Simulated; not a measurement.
Input, command and steps of a relaxation.

```yaml
crystal:
  lattice:
    - [3.0123977307, -2.5306312885, 0.0]
    - [3.0123977307, 2.5306312885, 0.0]
    - [0.0, 0.0, 5.1933154738]
  atoms:
    - { symbol: H, position: [0.9513662531, 0.0486337469, 0.8112908493] }
    - { symbol: H, position: [0.0486337469, 0.9513662531, 0.3112908493] }
    - { symbol: Br, position: [0.7468217551, 0.2531782449, 0.0097091507] }
    - { symbol: Br, position: [0.2531782449, 0.7468217551, 0.5097091507] }
basis:
  ecutwfc: 420
kpoints:
  mp_grid: { grid: [6, 6, 4] }
hamiltonian:
  xc: pbe
  dispersion: d3bj
scf:
  occupations: { method: gaussian, width: 0.02 }
output:
  forces: true
  stress: true
  eigenvalues: true
relax:
  adjacent_minimum: "off"
  f_tol: 0.01
  max_steps: 30
  cell: { stress_tol: 0.1, fix: [volume] }
```

```bash
dft run input.yaml --threads 1 --pin off --max-ram 2560MiB --backend cpu --events-out ev --progress --plain --runs-dir out
```

Computed with DFT PBE+D3(BJ), scalar-relativistic, plane waves, PAW.

The volume is held at 0.88 times that of the relaxed cell.

Of 7 frames 6 are shown, positions in Å and forces in eV/Å; the SCF threshold varies from step to step. Steps run on the plane waves of an earlier cell, with a Pulay correction in the pressure. The basis is chosen afresh for the last frame, the zero of the energies, and at times for earlier ones too; energy and pressure step there, also at an unchanged geometry.

```xyz
4
Lattice="3.0124 -2.5306 0.0000 3.0124 2.5306 0.0000 0.0000 0.0000 5.1933" Properties=species:S:1:pos:R:3:forces:R:3 pbc="T T T" step=1 free_energy_over_end_meV_per_atom=1.72 pressure_GPa=1.87
H     3.0124   -2.2845    4.2133    0.0000   -0.2186   -0.2193
H     3.0124    2.2845    1.6166    0.0000    0.2186   -0.2193
Br    3.0124   -1.2492    0.0504    0.0000    0.2937    0.2193
Br    3.0124    1.2492    2.6471    0.0000   -0.2937    0.2193
4
Lattice="3.0087 -2.5295 0.0000 3.0087 2.5295 0.0000 0.0000 0.0000 5.2020" Properties=species:S:1:pos:R:3:forces:R:3 pbc="T T T" step=2 free_energy_over_end_meV_per_atom=1.13 pressure_GPa=0.93
H     3.0087   -2.2428    4.2187    0.0000   -0.0011    0.0067
H     3.0087    2.2428    1.6177    0.0000    0.0011    0.0067
Br    3.0087   -1.1940    0.0521    0.0000   -0.1004   -0.0067
Br    3.0087    1.1940    2.6531    0.0000    0.1004   -0.0067
4
Lattice="3.0035 -2.5313 0.0000 3.0035 2.5313 0.0000 0.0000 0.0000 5.2073" Properties=species:S:1:pos:R:3:forces:R:3 pbc="T T T" step=3 free_energy_over_end_meV_per_atom=0.29 pressure_GPa=1.21
H     3.0035   -2.2689    4.2236    0.0000   -0.0627   -0.0602
H     3.0035    2.2689    1.6200    0.0000    0.0627   -0.0602
Br    3.0035   -1.2235    0.0516    0.0000    0.0370    0.0602
Br    3.0035    1.2235    2.6552    0.0000   -0.0370    0.0602
4
Lattice="2.9988 -2.5327 0.0000 2.9988 2.5327 0.0000 0.0000 0.0000 5.2127" Properties=species:S:1:pos:R:3:forces:R:3 pbc="T T T" step=4 free_energy_over_end_meV_per_atom=0.14 pressure_GPa=1.20
H     2.9988   -2.2807    4.2276    0.0000   -0.0523   -0.0527
H     2.9988    2.2807    1.6213    0.0000    0.0523   -0.0527
Br    2.9988   -1.2340    0.0519    0.0000    0.0465    0.0527
Br    2.9988    1.2340    2.6583    0.0000   -0.0465    0.0527
4
Lattice="2.9947 -2.5342 0.0000 2.9947 2.5342 0.0000 0.0000 0.0000 5.2167" Properties=species:S:1:pos:R:3:forces:R:3 pbc="T T T" step=5 free_energy_over_end_meV_per_atom=0.03 pressure_GPa=1.10
H     2.9947   -2.2914    4.2297    0.0000   -0.0185   -0.0214
H     2.9947    2.2914    1.6213    0.0000    0.0185   -0.0214
Br    2.9947   -1.2421    0.0532    0.0000    0.0214    0.0215
Br    2.9947    1.2421    2.6615    0.0000   -0.0214    0.0215
4
Lattice="3.0040 -2.5326 0.0000 3.0040 2.5326 0.0000 0.0000 0.0000 5.2038" Properties=species:S:1:pos:R:3:forces:R:3 pbc="T T T" step=7 free_energy_over_end_meV_per_atom=0.00 pressure_GPa=1.04
H     3.0040   -2.2910    4.2165    0.0000    0.0012    0.0000
H     3.0040    2.2910    1.6147    0.0000   -0.0012    0.0000
Br    3.0040   -1.2406    0.0557    0.0000   -0.0018    0.0000
Br    3.0040    1.2406    2.6576    0.0000    0.0018    0.0000
```

Time: 14 s on 1 thread of AMD EPYC 9R14 (Zen 4), with other jobs on the host, peak memory 0.42 GiB.